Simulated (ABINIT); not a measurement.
The system is TlCl.

```
Tl Cl
1.0
     3.83400    0.00000    0.00000
     0.00000    3.83400    0.00000
     0.00000    0.00000    3.83400
Tl Cl
1 1
Cartesian
  0.0000 0.0000 0.0000
  1.9170 1.9170 1.9170
```

Base run:

```yaml
Program: ABINIT 10.8.3 (patched build)
Functional: HCTH407
Potentials_or_basis: JTH PAW PBE v2.0
Cutoff: 680 eV
k_mesh: 7 × 7 × 7
Occupations: fermi-dirac, width 0.05 eV
Spin: no spin polarisation
```

Its results: pressure 4.9 GPa.

**Question.** The run is repeated on the same cell with these changes: functional from HCTH407 to SOGGA. What comes out?

**Answer.** Pressure -2.1 GPa.

Caveats: the PAW data sets were made with another functional, which shifts forces and pressure a little.

Time and hardware: of two timed runs behind this (inputs of 2 atoms), the shorter took 74 s of wall time and the longer 93 s, on one thread of Arm Neoverse V2. The hosts were shared with other jobs.
